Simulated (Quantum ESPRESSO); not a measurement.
# NbB2 (P6/mmm) in Quantum ESPRESSO: further runs

Aim: see how the results for NbB2 move with the level of theory and the settings. Levels: rev-vdW-DF2, PBE+rVV10. Tasks: band structure, projected density of states.

Program: Quantum ESPRESSO 7.5. These are calculated values, not measurements. Logs are shortened: lines on timing, memory, paths and dates and some standing lists are left out, and cuts for length are marked.

## 1. Starting point

Symmetry: P6/mmm, No. 191, hexagonal system. The conventional cell has a = 3.086 Å, b = 3.086 Å, c = 3.306 Å, α = 90.00°, β = 90.00°, γ = 120.00°. Nb (site symmetry 6/mmm) is surrounded by 12 B at 2.43 Å. B (site symmetry -6m2) has 3 B at 1.78 Å as nearest neighbours.

## 2. Band structure, rev-vdW-DF2

pw.in reads:

```
&CONTROL
  calculation = 'scf'
  prefix = 'pwscf'
  outdir = './tmp'
  pseudo_dir = './pseudo'
  tprnfor = .true.
  tstress = .true.
  disk_io = 'low'
/
&SYSTEM
  ibrav = 0
  A = 3.086
  nat = 3
  ntyp = 2
  ecutwfc = 82
  nbnd = 16
  input_dft = 'vdw-df2-b86r'
  occupations = 'smearing'
  smearing = 'fd'
  degauss = 0.00367493
/
&ELECTRONS
  conv_thr = 6d-10
  electron_maxstep = 120
  mixing_beta = 0.5
/
ATOMIC_SPECIES
Nb    92.9064 Nb.upf
B     10.8100 B.upf
CELL_PARAMETERS alat
   1.0000000000    0.0000000000    0.0000000000
  -0.5000000000    0.8660254038    0.0000000000
   0.0000000000    0.0000000000    1.0712896954
ATOMIC_POSITIONS alat
Nb     0.0000000000    0.0000000000    0.0000000000
B      0.5000000000    0.2886751346    0.5356448477
B     -0.0000000001    0.5773502692    0.5356448477
K_POINTS automatic
10 10 8 0 0 0
```

bands.in reads:

```
&CONTROL
  calculation = 'bands'
  prefix = 'pwscf'
  outdir = './tmp'
  pseudo_dir = './pseudo'
  disk_io = 'low'
  verbosity = 'high'
/
&SYSTEM
  ibrav = 0
  A = 3.086
  nat = 3
  ntyp = 2
  ecutwfc = 82
  nbnd = 16
  input_dft = 'vdw-df2-b86r'
  occupations = 'smearing'
  smearing = 'fd'
  degauss = 0.00367493
/
&ELECTRONS
  conv_thr = 1d-08
  electron_maxstep = 120
  mixing_beta = 0.5
  diago_full_acc = .true.
/
ATOMIC_SPECIES
Nb    92.9064 Nb.upf
B     10.8100 B.upf
CELL_PARAMETERS alat
   1.0000000000    0.0000000000    0.0000000000
  -0.5000000000    0.8660254038    0.0000000000
   0.0000000000    0.0000000000    1.0712896954
ATOMIC_POSITIONS alat
Nb     0.0000000000    0.0000000000    0.0000000000
B      0.5000000000    0.2886751346    0.5356448477
B     -0.0000000001    0.5773502692    0.5356448477
K_POINTS crystal
60
 0.0000000000  0.0000000000  0.0000000000 1
 0.0714285714  0.0000000000  0.0000000000 1
 0.1428571429  0.0000000000  0.0000000000 1
 0.2142857143  0.0000000000  0.0000000000 1
 0.2857142857  0.0000000000  0.0000000000 1
 0.3571428571  0.0000000000  0.0000000000 1
 0.4285714286  0.0000000000  0.0000000000 1
 0.5000000000  0.0000000000  0.0000000000 1
 0.4444444444  0.1111111111  0.0000000000 1
 0.3888888889  0.2222222222  0.0000000000 1
 0.3333333333  0.3333333333  0.0000000000 1
 0.2916666667  0.2916666667  0.0000000000 1
 0.2500000000  0.2500000000  0.0000000000 1
 0.2083333333  0.2083333333  0.0000000000 1
 0.1666666667  0.1666666667  0.0000000000 1
 0.1250000000  0.1250000000  0.0000000000 1
 0.0833333333  0.0833333333  0.0000000000 1
 0.0416666667  0.0416666667  0.0000000000 1
 0.0000000000  0.0000000000  0.0000000000 1
 0.0000000000  0.0000000000  0.0833333333 1
 0.0000000000  0.0000000000  0.1666666667 1
 0.0000000000  0.0000000000  0.2500000000 1
 0.0000000000  0.0000000000  0.3333333333 1
 0.0000000000  0.0000000000  0.4166666667 1
 0.0000000000  0.0000000000  0.5000000000 1
 0.0714285714  0.0000000000  0.5000000000 1
 0.1428571429  0.0000000000  0.5000000000 1
 0.2142857143  0.0000000000  0.5000000000 1
 0.2857142857  0.0000000000  0.5000000000 1
 0.3571428571  0.0000000000  0.5000000000 1
 0.4285714286  0.0000000000  0.5000000000 1
 0.5000000000  0.0000000000  0.5000000000 1
 0.4583333333  0.0833333333  0.5000000000 1
 0.4166666667  0.1666666667  0.5000000000 1
 0.3750000000  0.2500000000  0.5000000000 1
 0.3333333333  0.3333333333  0.5000000000 1
 0.2962962963  0.2962962963  0.5000000000 1
 0.2592592593  0.2592592593  0.5000000000 1
 0.2222222222  0.2222222222  0.5000000000 1
 0.1851851852  0.1851851852  0.5000000000 1
 0.1481481481  0.1481481481  0.5000000000 1
 0.1111111111  0.1111111111  0.5000000000 1
 0.0740740741  0.0740740741  0.5000000000 1
 0.0370370370  0.0370370370  0.5000000000 1
 0.0000000000  0.0000000000  0.5000000000 1
 0.5000000000  0.0000000000  0.5000000000 1
 0.5000000000  0.0000000000  0.4166666667 1
 0.5000000000  0.0000000000  0.3333333333 1
 0.5000000000  0.0000000000  0.2500000000 1
 0.5000000000  0.0000000000  0.1666666667 1
 0.5000000000  0.0000000000  0.0833333333 1
 0.5000000000  0.0000000000  0.0000000000 1
 0.3333333333  0.3333333333  0.0000000000 1
 0.3333333333  0.3333333333  0.0714285714 1
 0.3333333333  0.3333333333  0.1428571429 1
 0.3333333333  0.3333333333  0.2142857143 1
 0.3333333333  0.3333333333  0.2857142857 1
 0.3333333333  0.3333333333  0.3571428571 1
 0.3333333333  0.3333333333  0.4285714286 1
 0.3333333333  0.3333333333  0.5000000000 1
```

Potentials or basis: PseudoDojo 0.4.1 SR PBE standard.

Launch:

```
> OMP_NUM_THREADS=1 pw.x -in pw.in > pw.out
> OMP_NUM_THREADS=1 pw.x -in bands.in > bands.out
```

pw.out:

```text
This program is part of the open-source Quantum ESPRESSO suite
     for quantum simulation of materials; please cite
         "P. Giannozzi et al., J. Phys.:Condens. Matter 21 395502 (2009);
         "P. Giannozzi et al., J. Phys.:Condens. Matter 29 465901 (2017);
         "P. Giannozzi et al., J. Chem. Phys. 152 154105 (2020);
     in publications or presentations arising from this work. More details at

     IMPORTANT: XC functional enforced from input :
     Exchange-correlation= VDW-DF2-B86R
                           (   1   4  26   0   2   0   0)
     Any further DFT definition will be discarded
     Please, verify this is what you really want

     Message from routine setup:
     using ibrav=0 with symmetry is DISCOURAGED, use correct ibrav instead

     G-vector sticks info
     --------------------
     sticks:   dense  smooth     PW     G-vecs:    dense   smooth      PW
     Sum         769     769    235                18409    18409    3037

     Using Slab Decomposition

     bravais-lattice index     =            0
     lattice parameter (alat)  =       5.8317  a.u.
     unit-cell volume          =     184.0017 (a.u.)^3
     number of atoms/cell      =            3
     number of atomic types    =            2
     number of electrons       =        19.00
     number of Kohn-Sham states=           16
     kinetic-energy cutoff     =      82.0000  Ry
     charge density cutoff     =     328.0000  Ry
     scf convergence threshold =      6.0E-10
     mixing beta               =       0.5000
     number of iterations used =            8  plain     mixing
     Exchange-correlation= VDW-DF2-B86R
                           (   1   4  26   0   2   0   0)

     celldm(1)=   5.831695  celldm(2)=   0.000000  celldm(3)=   0.000000
     celldm(4)=   0.000000  celldm(5)=   0.000000  celldm(6)=   0.000000

     crystal axes: (cart. coord. in units of alat)
               a(1) = (   1.000000   0.000000   0.000000 )
               a(2) = (  -0.500000   0.866025   0.000000 )
               a(3) = (   0.000000   0.000000   1.071290 )

     reciprocal axes: (cart. coord. in units 2 pi/alat)
               b(1) = (  1.000000  0.577350 -0.000000 )
               b(2) = (  0.000000  1.154701  0.000000 )
               b(3) = (  0.000000 -0.000000  0.933454 )

     PseudoPot. # 1 for Nb read from file:
     Nb.upf
     Pseudo is Norm-conserving + core correction, Zval = 13.0
     Generated using ONCVPSP code by D. R. Hamann
     Using radial grid of 1680 points,  6 beta functions with:
                l(1) =   0
                l(2) =   0
                l(3) =   1
[... 103 lines left out ...]

     starting charge      18.9972, renormalised to      19.0000

     %%%%%%%%%%%%%%%%%%%%%%%%%%%%%%%%%%%%%%%%%%%%%%%%%%%%%%%%%%%%%%%%%%%%%%%%
     %                                                                      %
     % You are using vdW-DF, which was implemented by the Thonhauser group. %
     % Please cite the following two papers that made this development      %
     % possible and the two reviews that describe the various versions:     %
     %                                                                      %
     %   T. Thonhauser et al., PRL 115, 136402 (2015).                      %
     %   T. Thonhauser et al., PRB 76, 125112 (2007).                       %
     %   K. Berland et al., Rep. Prog. Phys. 78, 066501 (2015).             %
     %   D.C. Langreth et al., J. Phys.: Condens. Matter 21, 084203 (2009). %
     %                                                                      %
     % If you are calculating stress with vdW-DF, please also cite:         %
     %                                                                      %
     %   R. Sabatini et al., J. Phys.: Condens. Matter 24, 424209 (2012).   %
     %                                                                      %
     %%%%%%%%%%%%%%%%%%%%%%%%%%%%%%%%%%%%%%%%%%%%%%%%%%%%%%%%%%%%%%%%%%%%%%%%

     %%%%%%%%%%%%%%%%%%%%%%%%%%%%%%%%%%%%%%%%%%%%%%%%%%%%%%%%%%%%%%%%%%%%%%%%
     %                                                                      %
     %  vdW-DF NEWS:                                                        %
     %                                                                      %
     %  * vdW-DF3 is now available. DOI: 10.1021/acs.jctc.0c00471           %
     %    use with input_dft = 'vdW-DF3-opt1' or 'vdW-DF3-opt2'             %
     %                                                                      %
     %  * Unscreened and range-separated hybrid vdW-DF-cx functionals       %
     %    DOI: 10.1063/1.4986522 and 10.1088/1361-648X/ac2ad2               %
     %    use with input_dft = 'vdW-DF-cx0'    and 'vdW-DF-ahcx'            %
     %  * Unscreened and range-separated hybrid vdW-DF2-b86r functionals    %
     %    DOI: 10.1063/1.4986522 and DOI: 10.1103/PhysRevX.12.041003        %
     %    use with input_dft = 'vdW-DF2-br0' and 'vdW-DF2-ahbr'             %
     %                                                                      %
     %%%%%%%%%%%%%%%%%%%%%%%%%%%%%%%%%%%%%%%%%%%%%%%%%%%%%%%%%%%%%%%%%%%%%%%%

     Starting wfcs are   18 randomized atomic wfcs

     Self-consistent Calculation

     iteration #  1     ecut=    82.00 Ry     beta= 0.50
     Davidson diagonalization with overlap
     ethr =  1.00E-02,  avg # of iterations =  3.2

     total energy              =    -136.26641421 Ry
     estimated scf accuracy    <       0.84059880 Ry
[... 50 lines left out ...]
     iteration #  9     ecut=    82.00 Ry     beta= 0.50
     Davidson diagonalization with overlap
     ethr =  2.02E-11,  avg # of iterations =  1.8

     End of self-consistent calculation

          k = 0.0000 0.0000 0.0000 (  2293 PWs)   bands (ev):

   -36.8700 -13.1102 -12.6322 -12.6322   4.4929  14.4617  14.4617  14.4937
    15.6691  20.0701  20.0701  21.9364  21.9364  23.2416  23.2416  23.3118
[... 138 lines left out ...]
   -36.7555 -13.3597 -13.2522 -12.7777   7.5913  10.0869  12.7330  13.4971
    15.2411  19.9672  21.7124  23.0297  23.2787  24.0427  25.7593  30.3442

          k = 0.0000-0.5774-0.4667 (  2304 PWs)   bands (ev):

   -36.7522 -13.3504 -13.2985 -12.7715   7.4069  10.6360  12.5181  12.9712
    15.4718  20.9399  21.7704  22.5177  23.8781  23.9250  25.3414  29.3835

          k = 0.1000 0.1732 0.0000 (  2315 PWs)   bands (ev):
[... 196 lines left out ...]
   -36.7421 -13.2784 -13.1872 -13.0439   8.1559   9.1131  12.6553  14.3830
    14.5264  20.9894  23.1231  23.2292  23.7508  24.6393  25.0239  27.6098

     the Fermi energy is    18.7786 ev

!    total energy              =    -136.57518158 Ry
     estimated scf accuracy    <          8.0E-11 Ry
     smearing contrib. (-TS)   =      -0.00073947 Ry
     internal energy E=F+TS    =    -136.57444211 Ry

     The total energy is F=E-TS. E is the sum of the following terms:
     one-electron contribution =      -6.22516368 Ry
     hartree contribution      =      15.61516963 Ry
     xc contribution           =     -31.35021993 Ry
     ewald contribution        =    -114.61422812 Ry

     convergence has been achieved in   9 iterations

     Forces acting on atoms (cartesian axes, Ry/au):

     atom    1 type  1   force =     0.00000000    0.00000000   -0.00000000
     atom    2 type  2   force =     0.00000000    0.00000000   -0.00000000
     atom    3 type  2   force =    -0.00000000   -0.00000000    0.00000000

     Total force =     0.000000     Total SCF correction =     0.000000

     Computing stress (Cartesian axis) and pressure

          total   stress  (Ry/bohr**3)                   (kbar)     P=       53.28
   0.00036808  -0.00000000   0.00000000           54.15       -0.00        0.00
  -0.00000000   0.00036808  -0.00000000           -0.00       54.15       -0.00
   0.00000000   0.00000000   0.00035040            0.00        0.00       51.54

=------------------------------------------------------------------------------=
   JOB DONE.
=------------------------------------------------------------------------------=
```

Wall time 2.7 min (1 thread of INTEL XEON PLATINUM 8581C at 2.10GHz (Emerald Rapids), shared host); peak memory 0.12 GiB.

Results:

| Item | Value |
| --- | --- |
| Free energy | -1858.2000 eV |
| Pressure | 5.3 GPa |
| Band gap on the k mesh | none (metal or under the smearing width) |

Stress tensor (GPa, compression positive):
```
5.41 0.00 0.00
0.00 5.41 0.00
0.00 0.00 5.15
```

Levels at the corners of the path, in eV from the Fermi level:
```csv
point,band 5,band 6,band 7,band 8,band 9,band 10,band 11,band 12,band 13,band 14
Γ,-14.29,-4.32,-4.32,-4.28,-3.11,1.29,1.29,3.16,3.16,4.46
M,-10.52,-9.77,-5.23,-4.45,-4.22,0.36,1.81,2.62,3.22,6.20
K,-9.11,-9.11,-8.48,-3.79,-3.79,0.07,0.07,1.13,7.41,7.41
Γ,-14.29,-4.32,-4.32,-4.28,-3.11,1.29,1.29,3.16,3.16,4.46
A,-11.94,-8.55,-1.94,-1.94,-1.72,-1.72,-1.16,-1.16,0.63,4.38
L,-11.37,-8.14,-6.26,-5.81,-3.31,2.16,2.99,3.74,5.10,5.15
H,-10.18,-10.18,-6.14,-4.27,-4.27,2.23,4.69,4.69,5.16,5.16
A,-11.94,-8.55,-1.94,-1.94,-1.72,-1.72,-1.16,-1.16,0.63,4.38
L,-11.37,-8.14,-6.26,-5.81,-3.31,2.16,2.99,3.74,5.10,5.15
M,-10.52,-9.77,-5.23,-4.45,-4.22,0.36,1.81,2.62,3.22,6.20
K,-9.11,-9.11,-8.48,-3.79,-3.79,0.07,0.07,1.13,7.41,7.41
H,-10.18,-10.18,-6.14,-4.27,-4.27,2.23,4.69,4.69,5.16,5.16
```

Caveat: the potentials were made for another functional, which shifts forces and pressure.

(Part 1 of 2 ends here.)
